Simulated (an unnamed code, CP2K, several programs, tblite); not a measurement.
Energy against volume for a 3-atom cell of HfO2 started from a crystallographic database, at fixed shape and fractional coordinates, computed by several methods (PBE and r2SCAN, where shown, with plane waves in the unnamed code); the cell shown is that of r2SCAN. The symmetry is Fm-3m (No. 225, cubic); conventional cell a = 5.058 Å, 10.79 Å³ an atom. Hf has 8 O at 2.19 Å; O has 4 Hf at 2.19 Å. No spin polarisation and no zero-point or thermal motion. Energies count from each curve's lowest point; fits are third-order Birch-Murnaghan.

Space group Fm-3m (No. 225). a = 5.058 Å, b = 5.058 Å, c = 5.058 Å, α = 90.00°, β = 90.00°, γ = 90.00°
```csv
atom,site,symmetry,x,y,z
Hf,4a,m-3m,0.0000,0.0000,0.0000
O,8c,-43m,0.2500,0.7500,0.7500
```

PBE, on the shape of its own relaxed cell:
```csv
V (Å³/atom),E (meV/atom)
10.376,33.88
10.708,8.01
11.039,0.00
11.370,7.23
11.701,27.53
```
V₀ = 11.04 Å³ an atom and B₀ = 246 GPa.

Problem. PBE/DZVP (CP2K), on the shape of the cell shown, gives
```csv
V (Å³/atom),E (meV/atom)
9.491,136.43
10.139,26.16
10.786,0.00
11.433,33.55
12.080,111.37
```
What equilibrium volume and bulk modulus follow?

Solution. V₀ = 10.71 Å³ an atom and B₀ = 254 GPa.

GFN1-xTB (tblite), on the shape of the cell shown, as a cluster of 96 atoms at the zone centre:
```csv
V (Å³/atom),E (meV/atom)
9.491,260.22
10.139,139.52
10.786,63.88
11.433,20.26
12.080,0.00
```
This method gives a far smaller gap than DFT, or none.
The lowest point is an end point, so the minimum isn't bracketed.

GFN2-xTB (tblite), on the shape of the cell shown, as a cluster of 96 atoms at the zone centre:
```csv
V (Å³/atom),E (meV/atom)
9.491,0.00
10.139,16.86
10.786,54.46
11.433,103.93
12.080,160.43
```
This method gives a far smaller gap than DFT, or none.
The lowest point is an end point, so the minimum isn't bracketed.

light PBE (260 eV, its own mesh), on the shape of the cell shown:
```
V (Å³/atom)  E (meV/atom)
      9.923        123.21
     10.354         53.64
     10.786          0.00
     11.217         45.05
     11.649         42.98
     12.080         55.38
```
The points scatter about a smooth fit, as a low cutoff and a light mesh can make them, so no fit is quoted.

The runs are scalar-relativistic, without spin-orbit coupling.

Wall times, where recorded: PBE single point in the unnamed code (11 runs, 3 atoms), 0.57 to 1.6 s each on 2 threads. They ran on Arm Neoverse N1. The hosts were shared with other jobs. The unnamed code was a development build.
